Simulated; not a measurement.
Theory: DFT, PBE, PAW with the program's default frozen-core files, scalar-relativistic.

Fixed geometries (conventional cell, sites, source; prototypes and MP cells may be hypothetical) and settings:

CuS: P6_3mc, a = 3.62 Å, b = 3.62 Å, c = 6.25 Å, α = 90.00°, β = 90.00°, γ = 120.00°; Cu 2b (0.333 0.667 0.008), S 2b (0.333 0.667 0.368); wurtzite type, relaxed by us; 10×10×6 k mesh, smearing 0.03 eV, no spin
CuSe: P6_3mc, a = 3.81 Å, b = 3.81 Å, c = 6.60 Å, α = 90.00°, β = 90.00°, γ = 120.00°; Cu 2b (0.333 0.667 0.008), Se 2b (0.333 0.667 0.368); wurtzite type, relaxed by us; 10×10×5 k mesh, smearing 0.08 eV, no spin
CuI: P6_3mc, a = 4.31 Å, b = 4.31 Å, c = 7.09 Å, α = 90.00°, β = 90.00°, γ = 120.00°; Cu 2b (0.333 0.667 0.000), I 2b (0.333 0.667 0.385); COD 9008867, reported; 10×10×5 k mesh, smearing 0.05 eV, no spin
CuH: P6_3mc, a = 2.86 Å, b = 2.86 Å, c = 4.57 Å, α = 90.00°, β = 90.00°, γ = 120.00°; Cu 2b (0.333 0.667 0.998), H 2b (0.333 0.667 0.378); wurtzite type, relaxed by us; 12×12×7 k mesh, smearing 0.05 eV, no spin

Semilocal functionals give too small gaps and can close them; gaps under 0.4 eV may also close off the mesh.

Spin–orbit coupling is left out, though it moves levels of the heavy atoms by tenths of an eV or more.

The table gives the Bader charge on Cu.

```json
{"compound": "CuS (P6_3mc)", "charge": "+0.60 e", "gap": "none"}
{"compound": "CuSe (P6_3mc)", "charge": "+0.43 e", "gap": "none"}
{"compound": "CuI (P6_3mc)", "charge": "+0.32 e", "gap": "1.10 eV"}
{"compound": "CuH (P6_3mc)", "charge": "+0.35 e", "gap": "0.58 eV"}
```

Timing: 4 timed runs behind this (inputs of 4 atoms) needed 40 to 69 s of wall time each, on one thread of Arm Neoverse V2 (where recorded). Launch command of the longest: `dft run input.yaml --threads 1 --pin off --max-ram 3072MiB --backend cpu --events-out ev --progress --plain --runs-dir out`. Some hosts were shared, and the program was a development build.
